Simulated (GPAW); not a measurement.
# Mg2Ge (Fm-3m) in GPAW: single point with PBE

Aim: the single point of Mg2Ge with PBE.

Program: GPAW 26.7.0. These are calculated values, not measurements. Logs are shortened: lines on timing, memory, paths and dates and some standing lists are left out, and cuts for length are marked. The log counts tension as positive stress, the text compression.

### 1 The structure

Symmetry: Fm-3m, No. 225, cubic system. Conventional cell: a = 6.378 Å, b = 6.378 Å, c = 6.378 Å, α = 90.00°, β = 90.00°, γ = 90.00°. Ge (site symmetry m-3m) has 8 Mg at 2.76 Å as nearest neighbours. Mg (site symmetry -43m) is surrounded by 4 Ge at 2.76 Å.

### 2 Single point, PBE

Contents of run.py:

```python
from ase import Atoms
from ase.dft.bandgap import bandgap
from ase.io import write
from ase.units import GPa
from gpaw import GPAW, PW

atoms = Atoms(['Ge', 'Mg', 'Mg'],
              cell=[[0.0, 3.189, 3.189],
                    [3.189, 0.0, 3.189],
                    [3.189, 3.189, 0.0]],
              scaled_positions=[[0.0, 0.0, 0.0],
                                [0.75, 0.75, 0.75],
                                [0.25, 0.25, 0.25]],
              pbc=True)

calc = GPAW(mode=PW(600),
            xc='PBE',
            kpts={'size': (6, 6, 6), 'gamma': True},
            occupations={'name': 'fermi-dirac', 'width': 0.05},
            nbands=22,
            maxiter=120,
            txt='gpaw.txt')
atoms.calc = calc
energy = atoms.get_potential_energy()
forces = atoms.get_forces()
stress = atoms.get_stress()
calc.write('gs.gpw')
write('result.traj', atoms)
print(f'Energy: {energy:.6f} eV')
print('Forces (eV/A):')
print(forces.round(4))
print('Stress (GPa):', (stress / GPa).round(3))
print('Fermi level:', round(calc.get_fermi_level(), 4), 'eV')
print(f'Gap: {bandgap(calc)[0]:.4f} eV, direct: {bandgap(calc, direct=True)[0]:.4f} eV')
```

Potentials or basis: GPAW PAW data sets (gpaw-data 1.2.1), pw.

The run is started by

```sh
$ OMP_NUM_THREADS=1 python run.py
```

gpaw.txt:

```text
__  _  _
 | _ |_)|_||  |
 |__||  | ||/\| - 26.7.0

Input parameters:
  mode=PW(ecut=600.0),
  kpts=MonkhorstPack(size=(6, 6, 6), gamma=True),
  maxiter=120,
  nbands=22,
  occupations=Occupations(name='fermi-dirac', width=0.05),
  xc=XC(name='PBE')

Diagonalizing LCAO Hamiltonian
Converting LCAO to pw mode

                      Mg

            Mg

       Ge

Atoms  # Å, Bohr magnetons
|   | symbol |        x |        y |        z |    initial magnetic moments |
|---|--------|----------|----------|----------|-----------------------------|
| 0 |     Ge | 0.000000 | 0.000000 | 0.000000 | ( 0.0000,  0.0000,  0.0000) |
| 1 |     Mg | 4.783500 | 4.783500 | 4.783500 | ( 0.0000,  0.0000,  0.0000) |
| 2 |     Mg | 1.594500 | 1.594500 | 1.594500 | ( 0.0000,  0.0000,  0.0000) |

Unit cell  # Å
| periodic |        x |        y |        z |  lengths |    angles |
|----------|----------|----------|----------|----------|-----------|
|      yes | 0.000000 | 3.189000 | 3.189000 | 4.509927 | 60.000000 |
|      yes | 3.189000 | 0.000000 | 3.189000 | 4.509927 | 60.000000 |
|      yes | 3.189000 | 3.189000 | 0.000000 | 4.509927 | 60.000000 |

Number of symmetries: 48
Symmetry operations  # r_c * U_cc + t_c -> r_c
|    | kind |            matrix            |
|----|------|------------------------------|
|  0 |  σ   |  1, 0, 0,  1, 0,-1,  1,-1, 0 |
|  1 |  C2  |  1, 0, 0,  1,-1, 0,  1, 0,-1 |
|  2 |  E   |  1, 0, 0,  0, 1, 0,  0, 0, 1 |
|  3 |  σ   |  1, 0, 0,  0, 0, 1,  0, 1, 0 |
|  4 |  C4  |  1, 0,-1,  1, 0, 0,  1,-1, 0 |
|  5 |  S6  |  1, 0,-1,  1,-1, 0,  1, 0, 0 |
|  6 |  σ   |  1, 0,-1,  0, 1,-1,  0, 0,-1 |
|  7 |  C3  |  1, 0,-1,  0, 0,-1,  0, 1,-1 |
|  8 |  S6  |  1,-1, 0,  1, 0, 0,  1, 0,-1 |
|  9 |  C4  |  1,-1, 0,  1, 0,-1,  1, 0, 0 |
| 10 |  C3  |  1,-1, 0,  0,-1, 1,  0,-1, 0 |
| 11 |  σ   |  1,-1, 0,  0,-1, 0,  0,-1, 1 |
| 12 |  σ   |  0, 1, 0,  1, 0, 0,  0, 0, 1 |
| 13 |  C4  |  0, 1, 0,  0, 1,-1, -1, 1, 0 |
| 14 |  C3  |  0, 1, 0,  0, 0, 1,  1, 0, 0 |
| 15 |  S6  |  0, 1, 0, -1, 1, 0,  0, 1,-1 |
| 16 |  C2  |  0, 1,-1,  1, 0,-1,  0, 0,-1 |
| 17 |  σ   |  0, 1,-1,  0, 1, 0, -1, 1, 0 |
| 18 |  S4  |  0, 1,-1,  0, 0,-1,  1, 0,-1 |
| 19 |  C4  |  0, 1,-1, -1, 1, 0,  0, 1, 0 |
| 20 |  C3  |  0, 0, 1,  1, 0, 0,  0, 1, 0 |
| 21 |  σ   |  0, 0, 1,  0, 1, 0,  1, 0, 0 |
| 22 |  S6  |  0, 0, 1,  0,-1, 1, -1, 0, 1 |
| 23 |  C4  |  0, 0, 1, -1, 0, 1,  0,-1, 1 |
| 24 |  S4  |  0, 0,-1,  1, 0,-1,  0, 1,-1 |
| 25 |  C3  |  0, 0,-1,  0, 1,-1,  1, 0,-1 |
| 26 |  C2  |  0, 0,-1,  0,-1, 0, -1, 0, 0 |
| 27 |  S6  |  0, 0,-1, -1, 0, 0,  0,-1, 0 |
| 28 |  S4  |  0,-1, 1,  1,-1, 0,  0,-1, 0 |
| 29 |  C4  |  0,-1, 1,  0, 0, 1, -1, 0, 1 |
| 30 |  C2  |  0,-1, 1,  0,-1, 0,  1,-1, 0 |
| 31 |  σ   |  0,-1, 1, -1, 0, 1,  0, 0, 1 |
| 32 |  C3  |  0,-1, 0,  1,-1, 0,  0,-1, 1 |
| 33 |  S6  |  0,-1, 0,  0, 0,-1, -1, 0, 0 |
| 34 |  S4  |  0,-1, 0,  0,-1, 1,  1,-1, 0 |
| 35 |  C2  |  0,-1, 0, -1, 0, 0,  0, 0,-1 |
| 36 |  C2  | -1, 1, 0,  0, 1, 0,  0, 1,-1 |
| 37 |  S6  | -1, 1, 0,  0, 1,-1,  0, 1, 0 |
| 38 |  S4  | -1, 1, 0, -1, 0, 1, -1, 0, 0 |
[... 65 lines left out ...]
      rc: 0.32  # [Å]
      lmax: 2
    cutoffs:
      filter: 1.77  # [Å]
      core: 3.42  # [Å]
    projectors
    | kind |    occ | energy [eV] | rcut [Å] |
    |------|--------|-------------|----------|
    |   4s |  2.000 |     -11.726 |    1.005 |
    |   4p |  2.000 |      -3.896 |    1.005 |
    |    s |        |      15.485 |    1.005 |
    |    p |        |      23.315 |    1.005 |
    |    d |        |       0.000 |    1.005 |

    Using partial waves for Ge as LCAO basis

  Mg:
    name:    Magnesium
    Z:       12.0
    valence: 10
    core:    2
    charge:  0.0  # [|e|]
    compensation charges:
      type: gauss
      rc: 0.33  # [Å]
      lmax: 2
    cutoffs:
      filter: 1.86  # [Å]
      core: 0.54  # [Å]
    projectors
    | kind |    occ | energy [eV] | rcut [Å] |
    |------|--------|-------------|----------|
    |   2s |  2.000 |     -79.840 |    1.090 |
    |   3s |  2.000 |      -4.705 |    1.090 |
    |   2p |  6.000 |     -46.613 |    1.085 |
    |   3p |  0.000 |      -1.330 |    1.085 |
    |    d |        |       0.000 |    1.037 |

    Using partial waves for Mg as LCAO basis

Reference energy: -67996.927630  # eV

eigensolver:
  PPCG
  Converge bands: occupied
  niter=2

density mixing:
  MSR1-Mixer
  Pratt-step length: 0.05
  Maximum mixing coefficient: 0.75
  Old densities: 10
  SVD Regularization: 0.005
  Good broyden scale: 1.0
  Trust region scale: 1.0
  Backstep threshold: 4.0
  History deletion threshold: 6.0
  Fourier metric: weight=20.0, sigma=0.015

occupation numbers:
  Fermi-Dirac:
    width: 0.0500  # eV

poisson solver:
  ecut: 4800.0  # eV

xc functional:
  name: PBE with 2 nearest neighbor stencil

convergence criteria:
- Maximum [total energy] change in last 3 cyles: 0.0005 eV / valence electron
- Maximum integral of absolute [dens]ity change: 0.0001 electrons / valence electron
- Maximum integral of absolute [eigenst]ate change: 4e-08 eV^2 / valence electron
maximum number of iterations: 120

SCF iterations
|iter     | |      energy | eigst |  dens |
|---------|-|-------------|-------|-------|
|iter:   1| |   -8.848574 | +0.19 |       |
|iter:   2| |   -8.786413 | -2.04 | -1.17 |
|iter:   3| |   -8.532094 | -1.71 | -1.20 |
|iter:   4| |   -8.535536 | -3.31 | -1.85 |
|iter:   5| |   -8.536219c| -3.90 | -2.29 |
|iter:   6| |   -8.536228c| -5.57 | -3.52 |
|iter:   7| |   -8.536230c| -6.66 | -3.92 |
|iter:   8| |   -8.536230c| -7.91c| -4.80c|

Converged in 8 steps
Energy contributions relative to reference atoms: (reference = -67996.927630)

Energy contributions:
  Kinetic:          10.454976
  Coulomb:          -6.208188
  Zero:             -0.050175
  External:          0.000000
  Xc:              -12.732041
  Entropy:          -0.001605
  Spinorbit:         0.000000
  ----------------------------
  Free energy:      -8.537033
  Extrapolated:     -8.536230

dipole moment: (-20.794213, -20.794213, -20.794213)  # |e|*Ang

Fermi level: 4.620
Eigenvalues  # (at kpt = [0.000, 0.000, 0.000])
| band index |      eig [eV] | occ [0-2] |
|------------|---------------|-----------|
|          0 |       -71.670 |     2.000 |
|        ... |               |           |
|          4 |       -38.453 |     2.000 |
|          5 |       -38.439 |     2.000 |
|          6 |       -38.439 |     2.000 |
|          7 |       -38.439 |     2.000 |
|          8 |        -5.193 |     2.000 |
|          9 |         4.555 |     1.568 |
[... 8 lines left out ...]
|         18 |        10.752 |     0.000 |
|         19 |        11.636 |     0.000 |
|        ... |               |           |
|         21 |        11.636 |     0.000 |

Gap: 0.125 eV
Transition (v -> c):
  (s=0, k=0, n=11, [0.00, 0.00, 0.00]) -> (s=0, k=12, n=12, [0.50, 0.50, 0.00])
Direct/indirect transitions are different
Direct gap: 1.080 eV
Transition at: (s=0, k=0, n=11, [0.00, 0.00, 0.00])

Forces  # eV/Ang
|        x |        y |        z |
|----------|----------|----------|
| -0.00000 | -0.00000 | -0.00000 |  # Ge   0
| -0.00000 |  0.00000 |  0.00000 |  # Mg   1
|  0.00000 |  0.00000 |  0.00000 |  # Mg   2

Stress tensor  # eV/Ang^3
|         x |         y |         z |
|-----------|-----------|-----------|
| -0.006662 | -0.000000 | -0.000000 |
| -0.000000 | -0.006662 | -0.000000 |
| -0.000000 | -0.000000 | -0.006662 |

# Writing to gs.gpw (mode='')
```

Run time: 17 s. Hardware: 1 thread of Arm Neoverse V1, shared host; peak memory 0.16 GiB.

Results:

* Free energy: -8.5370 eV
* Pressure: 1.1 GPa
* Band gap on the k mesh: 0.13 eV, indirect (least direct gap 1.08 eV)

Levels at points of the mesh, in eV from the valence-band top:
| k point | band 8 | band 9 | band 10 | band 11 | band 12 | band 13 | band 14 | band 15 | band 16 | band 17 |
| --- | --- | --- | --- | --- | --- | --- | --- | --- | --- | --- |
| (0.00, 0.00, 0.00) | -42.99 | -9.75 | 0.00 | 0.00 | 0.00 | 1.08 | 2.80 | 2.80 | 2.80 | 6.09 |
| (0.50, 0.50, 0.00) | -42.99 | -8.03 | -4.55 | -2.02 | -2.02 | 0.13 | 0.53 | 7.92 | 7.92 | 8.87 |
| (0.50, 0.50, 0.50) | -43.00 | -8.50 | -4.87 | -0.74 | -0.74 | 1.02 | 2.74 | 2.74 | 4.84 | 8.06 |

Caveat: the cutoff is short for stress and forces, so pressures can be off by a GPa or more.
